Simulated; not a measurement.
Crystal: CaH2O2 (Portlandite).

```
Ca O H
1.0
     3.58900    0.00000    0.00000
    -1.79450    3.10817    0.00000
     0.00000    0.00000    4.91100
Ca O H
1 2 2
Direct
  0.00000 0.00000 0.00000
  0.66667 0.33333 0.23410
  0.33333 0.66667 0.76590
  0.66667 0.33333 0.42850
  0.33333 0.66667 0.57150
```

```yaml
Program: an electronic-structure code
Task: single point
Functional: PBE
Potentials_or_basis: built-in PAW
Cutoff: "420 eV (not typed: the program's choice for these potentials)"
k_mesh: 9 × 9 × 6
Occupations: fermi-dirac, width 0.05 eV
Spin: no spin polarisation
```

On this cell: pressure 2.7 GPa; largest force 0.799 eV/Å; band gap on the k mesh 4.27 eV, direct.

The same run follows on a disturbed copy (atoms moved at random, drawn with an rms of 0.05 Å):

```
CELL_PARAMETERS angstrom
3.58900 0.00000 0.00000
-1.79450 3.10817 0.00000
0.00000 0.00000 4.91100
ATOMIC_POSITIONS crystal
Ca 0.99240 0.98118 0.98743
O 0.66181 0.31812 0.23757
O 0.33240 0.65533 0.76991
H 0.65755 0.32663 0.42229
H 0.32576 0.66268 0.56793
```

**Question.** What does the disturbed cell give?

**Answer.** The energy moves by +25.3 meV/atom; pressure 3.7 GPa; largest force 3.849 eV/Å; band gap on the k mesh 4.24 eV, direct.

Forces on the atoms (eV/Å):
```
Ca   0.024  0.115  0.541
O    0.120 -0.119 -3.846
O   -0.084 -0.050 -1.199
H   -0.113  0.095  3.624
H    0.052 -0.041  0.880
```

Stress tensor (GPa, compression positive):
```
 1.83  0.08 -0.34
 0.08  1.49  0.58
-0.34  0.58  7.89
```

Caveats: odd divisions of the mesh miss points on the zone boundary, where band edges often lie, so the gap on the mesh can be too wide.

A k mesh can miss the band edges.

Run times: of two timed runs behind this (PBE single point; inputs of 5 atoms), the shorter took 2.3 s of wall time and the longer 13 s, on 2 threads of Intel Xeon at 2.7 GHz. Launch command: `dft run input.yaml --threads 2 --pin off --max-ram 5120MiB --backend cpu --events-out ev --progress --plain --runs-dir out`. The hosts were shared, and the program was a development build.
